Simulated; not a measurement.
An input for a plane-wave PAW code:

```yaml
crystal:
  lattice:
    - [2.8930105421, 0.0, 0.0]
    - [0.0, 4.6866989238, 0.0]
    - [0.0, 0.0, 4.0790561458]
  atoms:
    - { symbol: B, position: [0.0, 0.8047402372, 0.3635603199] }
    - { symbol: B, position: [0.0, 0.1952597628, 0.3635603199] }
    - { symbol: B, position: [0.5, 0.3047402372, 0.6364396801] }
    - { symbol: B, position: [0.5, 0.6952597628, 0.6364396801] }
    - { symbol: Ru, position: [0.0, 0.0, 0.8478035688] }
    - { symbol: Ru, position: [0.5, 0.5, 0.1521964312] }
basis:
  ecutwfc: 420
  ecutrho_ratio: 4
kpoints:
  mp_grid: { grid: [10, 6, 8] }
hamiltonian:
  xc: pbe
scf:
  occupations: { method: gaussian, width: 0.05 }
output:
  forces: true
  stress: true
  eigenvalues: true
  populations: true
magnetization:
  noncollinear: true
  spin_orbit: true
relax:
  f_tol: 0.01
  max_steps: 40
  cell: { stress_tol: 0.1, fix: [volume] }
```

Launched as:
```sh
dft run input.yaml --threads 4 --pin off --max-ram 7168MiB --backend cpu --events-out ev --progress --plain --runs-dir out
```

The chain of runs began from a cell as deposited in COD, expanded in volume.

Problem. Before reading the output: what should come out?

Solution. Energy lowered by 0.2 meV/atom, pressure -5.4 GPa, gap on the mesh zero (metallic) (PBE+SOC).

What the program printed, in part:

```
Pseudopotentials: kind: paw_fr
Pseudopotential: B, paw_fr, valence charge 3, recommended cutoff 420 eV (normal), B.paw#standard-fr
Pseudopotential: Ru, paw_fr, valence charge 16, recommended cutoff 420 eV (normal), Ru.paw#standard-fr
Crystal: 6 atoms, lattice volume = 55.307 Å³
Basis set: ecut = 420 eV, 1103 PW (Γ), exchange–correlation on 40×64×60 points (8 copies of the dense FFT grid, shifted against one another)
Bands: 56, of which v1, the nominal top of the filled ones, is band 44 counted from 1 (43 counted from 0)
Symmetry: 8 space group operations + 8 with time reversal
Magnetic group: BNS 59.406 (UNI 504), of the structure as read, at distance tolerance 3.8e-5 Å
k-points: 120 of 480
Projection manifold: j_resolved (fully-relativistic pseudo-atomic orbitals)
Initial density: superposition of atomic densities (chi_scale 0.1, normalization cell, long waves kept (reshape's long-wave potential 0.00 eV rms))
Initial wavefunctions: pseudopotential atomic-orbital guess
Functional: x = pbe(κ = 0.804, μ = 0.21951), c = pbe(β = 0.06672)
```

```
SCF iter   1: F=—  HF=-12392.788254 eV  |F-HF|=—  |Δ(HF+E_count)|=         —  Δρ=1.99e-1  dr2=3.66e1  dr2_m=0.00e0 (ungated)  |M|=0.00e0 ∫|m|=0.00e0 μB
SCF iter   2: F=—  HF=-12387.251691 eV  |F-HF|=—  |Δ(HF+E_count)|=    5.54e0  Δρ=9.23e-2  dr2=7.75e0  dr2_m=0.00e0 (ungated)  |M|=0.00e0 ∫|m|=0.00e0 μB
SCF iter   3: F=—  HF=-12385.922707 eV  |F-HF|=—  |Δ(HF+E_count)|=    1.33e0  Δρ=2.85e-2  dr2=3.04e-1  dr2_m=0.00e0 (ungated)  |M|=0.00e0 ∫|m|=0.00e0 μB
SCF iter   4: F=—  HF=-12385.922187 eV  |F-HF|=—  |Δ(HF+E_count)|=   5.20e-4  Δρ=1.68e-2  dr2=2.29e-1  dr2_m=0.00e0 (ungated)  |M|=0.00e0 ∫|m|=0.00e0 μB
SCF iter   5: F=—  HF=-12385.887422 eV  |F-HF|=—  |Δ(HF+E_count)|=   3.48e-2  Δρ=4.20e-3  dr2=1.17e-2  dr2_m=0.00e0 (ungated)  |M|=0.00e0 ∫|m|=0.00e0 μB
SCF iter   6: F=—  HF=-12385.885932 eV  |F-HF|=—  |Δ(HF+E_count)|=   1.49e-3  Δρ=5.78e-4  dr2=1.57e-4  dr2_m=0.00e0 (ungated)  |M|=0.00e0 ∫|m|=0.00e0 μB
SCF iter   7: F=—  HF=-12385.885958 eV  |F-HF|=—  |Δ(HF+E_count)|=   2.57e-5  Δρ=2.80e-4  dr2=6.50e-5  dr2_m=0.00e0 (ungated)  |M|=0.00e0 ∫|m|=0.00e0 μB
SCF iter   8: F=—  HF=-12385.885951 eV  |F-HF|=—  |Δ(HF+E_count)|=   7.09e-6  Δρ=7.02e-5  dr2=3.82e-6  dr2_m=0.00e0 (ungated)  |M|=0.00e0 ∫|m|=0.00e0 μB
SCF iter   9: F=—  HF=-12385.885950 eV  |F-HF|=—  |Δ(HF+E_count)|=   4.24e-7  Δρ=1.54e-5  dr2=1.57e-7  dr2_m=0.00e0 (ungated)  |M|=0.00e0 ∫|m|=0.00e0 μB
SCF iter  10: F=-12385.885950 eV  HF=-12385.885950 eV  |F-HF|=4.77e-10  |Δ(HF+E_count)|=   2.57e-8  Δρ=1.39e-6  dr2=1.02e-9  dr2_m=0.00e0 (ungated)  |M|=0.00e0 ∫|m|=0.00e0 μB
...
SCF 1 converged in 10 iterations: F = -12385.885950 eV  dr2 = 1.02e-9
SCF 2 converged in 5 iterations: F = -12385.887201 eV  dr2 = 2.88e-8
SCF 3 converged in 4 iterations: F = -12385.887232 eV  dr2 = 1.11e-8
...
SCF iter   2: F=—  HF=-12385.887219 eV  |F-HF|=—  |Δ(HF+E_count)|=   4.56e-7  Δρ=6.52e-6  dr2=8.74e-9  dr2_m=0.00e0 (ungated)  |M|=0.00e0 ∫|m|=0.00e0 μB
SCF iter   3: F=—  HF=-12385.887219 eV  |F-HF|=—  |Δ(HF+E_count)|=   7.43e-9  Δρ=1.22e-6  dr2=9.60e-10  dr2_m=0.00e0 (ungated)  |M|=0.00e0 ∫|m|=0.00e0 μB
SCF iter   4: F=-12385.887219 eV  HF=-12385.887219 eV  |F-HF|=1.09e-11  |Δ(HF+E_count)|=  1.06e-10  Δρ=5.58e-7  dr2=1.19e-10  dr2_m=0.00e0 (ungated)  |M|=0.00e0 ∫|m|=0.00e0 μB
SCF 4 converged in 4 iterations: F = -12385.887219 eV  dr2 = 1.19e-10
```

```
SCF converged after 4 iterations
Magnetization: |M| = 0.0000 μB,  M = (+0.0000, +0.0000, +0.0000) μB
Absolute magnetization: 0.0000 μB (∫|m|)
  site 0: m = (+0.0000, +0.0000, +0.0000) μB, |m| = 0.0000 μB  (R = 0.76 Å)
  site 1: m = (+0.0000, +0.0000, +0.0000) μB, |m| = 0.0000 μB  (R = 0.76 Å)
  site 2: m = (+0.0000, +0.0000, +0.0000) μB, |m| = 0.0000 μB  (R = 0.76 Å)
  site 3: m = (+0.0000, +0.0000, +0.0000) μB, |m| = 0.0000 μB  (R = 0.76 Å)
  site 4: m = (+0.0000, +0.0000, +0.0000) μB, |m| = 0.0000 μB  (R = 0.90 Å)
  site 5: m = (+0.0000, +0.0000, +0.0000) μB, |m| = 0.0000 μB  (R = 0.90 Å)
Free energy (F): -12385.887219 eV
E sigma→0 (E₀):  -12385.886091 eV
Entropy (-TS):   -0.002255 eV (-0.376 meV/atom)
Fermi energy:    17.110470 eV
--- Per-component energies (eV) ---
  E_band       = -213.349978
  E_kinetic    = 1219.561544
  E_local      = -3455.657388  (includes V_loc(G=0)·N_el)
  E_nonlocal   = 729.598769
  E_hartree    = 1188.884080
  E_xc         = -509.994542
  E_vxc        = -631.722568  (∫ρ·V_xc dr)
  E_paw        = -7237.727557  (= ΣΔE_a)
  E_vpaw       = -452.898179  (= ΣTr[D̂ρ^β])
  E_aug_tail   = -0.000412  (compensation charges beyond the density's cutoff)
  E_ewald      = -4320.549458
  E_smearing   = -0.002255  (= −TS)
--- Forces (eV/Å), atoms counted from 1 ---
  atom   1  B      0.00000000    -0.00304026     0.00636727
  atom   2  B      0.00000000     0.00304026     0.00636727
  atom   3  B      0.00000000    -0.00304026    -0.00636727
  atom   4  B      0.00000000     0.00304026    -0.00636727
  atom   5  Ru     0.00000000     0.00000000    -0.00441109
  atom   6  Ru     0.00000000     0.00000000     0.00441109
--- Stress (GPa, compression-positive) ---
       -5.405587       0.000000       0.000000
        0.000000      -5.361600       0.000000
        0.000000       0.000000      -5.345425
  P = ⅓ Tr σ = -5.3709 GPa (-53.709 kbar)
--- Relaxed structure (3 steps of the walk, 3 accepted, 1 SCFs on fresh bases) ---
  F+E_penalty+E_count = -12385.88721857 eV   max|allowed force component| = 6.367e-3 eV/Å   (the final SCF, on the basis selected at the relaxed cell)
  cell:  # Å, volume = 55.3066 Å³
    - [2.89818, 0.0, 0.0]
    - [0.0, 4.68515, 0.0]
    - [0.0, 0.0, 4.07314]
  atoms:
    - { symbol: B, position: [0.0, 0.80458, 0.36338] }
    - { symbol: B, position: [0.0, 0.19542, 0.36338] }
    - { symbol: B, position: [0.5, 0.30458, 0.63662] }
    - { symbol: B, position: [0.5, 0.69542, 0.63662] }
    - { symbol: Ru, position: [0.0, 0.00000, 0.84660] }
    - { symbol: Ru, position: [0.5, 0.5, 0.15340] }
--- Löwdin populations: 6 sites ---
  site symbol       q [e]
     0      B      3.2706
     1      B      3.2706
     2      B      3.2706
     3      B      3.2706
     4     Ru     15.3981
     5     Ru     15.3981
```

It ran for 63 s on 4 threads of Arm Neoverse V2 (shared host), peak memory 0.93 GiB.
